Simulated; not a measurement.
**Computed properties of MnI₂**

```
CELL_PARAMETERS angstrom
4.16000 0.00000 0.00000
-2.08000 3.60267 0.00000
0.00000 0.00000 6.82000
ATOMIC_POSITIONS crystal
Mn 0.00000 0.00000 0.00000
I 0.33333 0.66667 0.25000
I 0.66667 0.33333 0.75000
```

Atoms are numbered in the order listed.

The cell is COD entry 9009110, as deposited and not checked against the literature; nothing was relaxed. Its inner coordinates are ideal values, not refined ones.

The magnetic state is the one reached from the start moments; no search over orders was made, so it needn't be the ground state.

Spin–orbit coupling is left out, though it moves levels of the heavy atoms by tenths of an eV or more.

All numbers are computed: DFT, PBE, all-electron LAPW, scalar-relativistic; DFT, PBE, PAW with the program's default frozen-core files, scalar-relativistic; DFT, PBE, all-electron PAW with datasets made for the crystal, scalar-relativistic.

For LAPW: a Γ-centred 11×11×6 k mesh, Fermi–Dirac smearing of 0.03 eV, basis error target 1 meV/atom, spin-polarised from start moments Mn1 4 μB. PAW takes a cutoff of 420 eV at this cell. The crystal-made all-electron datasets (AE datasets) take a cutoff of 260 eV at this cell. The runs share mesh, smearing and spin set-up. Values come from LAPW unless marked.

| Item | Value |
| --- | --- |
| Smallest direct gap on the path | 1.30 eV |
| Band gap | 1.16 eV, indirect from A (0, 0, 0.5) to M (0.5, 0, 0) |
| Löwdin charges (with 0.19 e of the cell spilling out of the atomic basis, so their sizes and signs hang on that basis) | Mn1 0.98, I2 -0.40 e |
| Contact hyperfine fields (crystal-made datasets) | Mn1 -18.4, I2 24.5 T, core polarisation included, positive along the moment of the spin-up electrons |
| Moments in the spheres | Mn1 4.57, I2 0.12 μB |
| Pressure at this cell | -0.46 GPa |
| Bader charges (from the PAW run) | Mn1 +1.07, I2 -0.53 e |
| Volume per atom | 229.9 bohr³ |

Problem. Predict this quantity. Largest force.

Solution. 0.383 eV/Å on I2.

Problem. Moment of the cell: what does the calculation give?

Solution. 5.00 μB.

Problem. Predict this quantity. Stress xx, yy, zz (compression positive).

Solution. -0.44, -0.44, -0.51 GPa.

Run times: 3 timed runs behind this (inputs of 3 atoms) took 69 s to 2.9 min of wall time each, on one thread (processor not recorded). The program was a development build.
